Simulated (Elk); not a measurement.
Crystal: MgO.

```xyz
2
Lattice="0.0000 2.0970 2.0970 2.0970 0.0000 2.0970 2.0970 2.0970 0.0000" Properties=species:S:1:pos:R:3 pbc="T T T"
Mg    0.0000    0.0000    0.0000
O     2.0970    2.0970    2.0970
```

The cell is a database's computed one.

Base run:

```yaml
Program: Elk 11.2.3 (patched build)
Functional: PBEsol
Potentials_or_basis: APW+lo
rgkmax: 8
k_mesh: 11 × 11 × 11
Occupations: fermi-dirac, width 0.05 eV
Spin: no spin polarisation
```

Its results: band gap on the k mesh 4.77 eV, direct.

**Question.** The run is repeated on the same cell with these changes: functional from PBEsol to TB-mBJ. What comes out?

**Answer.** Band gap on the k mesh 7.16 eV, direct.

Caveats: this is a model potential without an energy functional, so only levels have meaning (some runs).

Not every run made on this cell is shown here.

Wall times with 2 atoms in the input: PBEsol band structure, 6.2 s; TB-mBJ band structure, 25 s. They ran on 4 threads of Arm Neoverse V2. Launch command: `OMP_NUM_THREADS=4 elk`. This isn't a like-for-like benchmark. The hosts were shared with other jobs, which can slow a run.
